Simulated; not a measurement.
This script for the program, Python API starts 3 runs on HRh, space group Fm-3m. What input does the engine get in each?

`drho_hrh.py`:
```python
import logging
import sys
import warnings

import dft
import numpy as np

logging.basicConfig(stream=sys.stdout, format="%(levelname)s:%(name)s:%(message)s")
log = logging.getLogger("calc")
log.setLevel(logging.INFO)

vectors0 = np.array([
    [0.0, 2.01247888, 2.01247888],
    [2.01247888, 0.0, 2.01247888],
    [2.01247888, 2.01247888, 0.0],
])
sites = [
    ("H", (0.5, 0.5, 0.5)),
    ("Rh", (0.0, 0.0, 0.0)),
]


def on_lattice(cell):
    crystal = dft.Crystal(lattice=dft.Lattice.of(cell))
    for symbol, position in sites:
        crystal = crystal.atom(symbol, position)
    return crystal

warnings.simplefilter("ignore", dft.DeckWarning)

def solve(crystal):
    return (
        crystal.calculation()
        .functional("LDA")
        .occupations("fermi_dirac")
        .initial_density(normalization="cell")
        .scf(max_iterations=80)
        .basis(460, grid_basis="typed")
        .kpoints(12, 12, 12)
        .density()
        .run(threads=1)
    )


whole = solve(on_lattice(vectors0))
difference = whole.density().channels[0].density_e_per_ang3.copy()
binding = whole.report["free_energy_ev"]
for element in ["H", "Rh"]:
    part = dft.Crystal(lattice=dft.Lattice.of(vectors0))
    for symbol, position in sites:
        if symbol == element:
            part = part.atom(symbol, position)
    alone = solve(part)
    difference -= alone.density().channels[0].density_e_per_ang3
    binding -= alone.report["free_energy_ev"]
    log.info(f"{element} sublattice: {alone.report['n_electrons']:g} electrons, {alone.report['n_iterations']} iterations")

voxel = abs(np.linalg.det(vectors0)) / difference.size
log.info(f"energy of the crystal less its unpolarised sublattices: {binding / len(sites):.4f} eV/atom")
log.info(f"net charge of the difference {difference.sum() * voxel:.5f} e, charge rearranged {0.5 * np.abs(difference).sum() * voxel:.3f} e")
log.info(f"extremes {difference.min():.4f} and {difference.max():.4f} e/A^3")
for (symbol, position) in sites:
    index = tuple(int(round(p * n)) % n for p, n in zip(position, difference.shape))
    log.info(f"  change of the pseudo-density at the grid point nearest {symbol}: {difference[index]:+.4f} e/A^3")
```

Run 1:
```yaml
crystal:
  lattice:
    - [0.0, 2.01247888, 2.01247888]
    - [2.01247888, 0.0, 2.01247888]
    - [2.01247888, 2.01247888, 0.0]
  atoms:
    - { symbol: H, position: [0.5, 0.5, 0.5] }
    - { symbol: Rh, position: [0.0, 0.0, 0.0] }
basis:
  ecutwfc: 460.0
  fft_grid_basis: typed
kpoints:
  mp_grid:
    grid: [12, 12, 12]
hamiltonian:
  xc: lda
scf:
  max_iter: 80
  occupations:
    method: fermi_dirac
  initial_density:
    normalization: cell
output:
  write_density: true
```

Run 2, against run 1:
```diff
-    - { symbol: Rh, position: [0.0, 0.0, 0.0] }
```

Run 3, against run 1:
```diff
-    - { symbol: H, position: [0.5, 0.5, 0.5] }
```

```console
$ python drho_hrh.py
INFO:calc:H sublattice: 1 electrons, 5 iterations
INFO:calc:Rh sublattice: 17 electrons, 7 iterations
INFO:calc:energy of the crystal less its unpolarised sublattices: -1.4899 eV/atom
INFO:calc:net charge of the difference -0.00000 e, charge rearranged 0.177 e
INFO:calc:extremes -0.1788 and 0.2934 e/A^3
INFO:calc:  change of the pseudo-density at the grid point nearest H: +0.2934 e/A^3
INFO:calc:  change of the pseudo-density at the grid point nearest Rh: +0.0025 e/A^3
```

The settings weren't tested for convergence. The mesh is modest for a metal, so energies can be off by several to tens of meV an atom and pressures by half a GPa or more; differences at equal mesh fare better. Densities and potentials on the grid are those of the valence electrons, and inside the cores they hang on the potentials used. This cell is a computed structure, which may not be the phase found in nature. Charge moved counts every rearrangement, bonding and polarisation too, and is no transfer between atoms; the bare sublattices are artificial references. Values near the nuclei depend on the potentials. Hardware and time: 3.6 s on 1 thread of Arm Neoverse V1, with other jobs on the host, peak memory 0.32 GiB.
